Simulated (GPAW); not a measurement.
Zn: relaxation of cell and atoms with PW91

Crystal: Zn.

```
CELL_PARAMETERS angstrom
0.00000 1.96478 1.96478
1.96478 0.00000 1.96478
1.96478 1.96478 0.00000
ATOMIC_POSITIONS crystal
Zn 0.00000 0.00000 0.00000
```

This isn't the form of Zn at room conditions, which is hcp.

| Property | Result |
| --- | --- |
| Program | GPAW 26.7.0 |
| Task | relaxation of cell and atoms |
| Functional | PW91 |
| Potentials or basis | PAW data sets generated in the run's folder for this functional |
| Cutoff | 600 eV |
| Basis | pw |
| k mesh | 10 × 10 × 10 |
| Occupations | fermi-dirac, width 0.05 eV |
| Spin | no spin polarisation |
| Maxiter | 150 |
| Optimizer | BFGS |
| Fmax | 0.02 eV/Å |
| Max steps | 60 |

```yaml
Relaxed_volume: 15.03 Å³/atom
Relaxed_cell: a = 2.770 Å, b = 2.770 Å, c = 2.770 Å, α = 60.00°, β = 60.00°, γ = 60.00°
Space_group_after_relaxing_to_0.05_Å: Fm-3m (No. 225)
Energy_gained_by_relaxing: 0.3 meV/atom
Ionic_steps: 3
Pressure_after_relaxing: 0.0 GPa
Band_gap_on_the_k_mesh: none (metal or under the smearing width)
```

The path:
```csv
step,energy change (eV),largest force (eV/Å),pressure (GPa),volume (Å³)
1,0.0000,0.0000,-0.63,15.17
2,-0.0001,0.0000,-0.46,15.13
3,-0.0003,0.0000,0.01,15.03
```

Final structure:
```
CELL_PARAMETERS angstrom
0.00000 1.95856 1.95856
1.95856 0.00000 1.95856
1.95856 1.95856 0.00000
ATOMIC_POSITIONS crystal
Zn 0.00000 0.00000 0.00000
```

Levels at points of the mesh, in eV from the Fermi level:
```tsv
k point	band 4	band 5	band 6	band 7	band 8	band 9
(0.00, 0.00, 0.00)	-7.83	-7.44	-7.44	18.14	18.14	18.14
(0.50, 0.50, 0.00)	-7.08	-7.08	-1.18	1.57	8.25	8.25
(0.50, 0.50, 0.50)	-7.15	-7.15	-3.08	-1.56	15.09	15.09
```

It took 16 s on 1 thread of Arm Neoverse V2 (shared host), peak memory 0.14 GiB.

Caveat: the real-space grid changes only in steps as the cell moves.
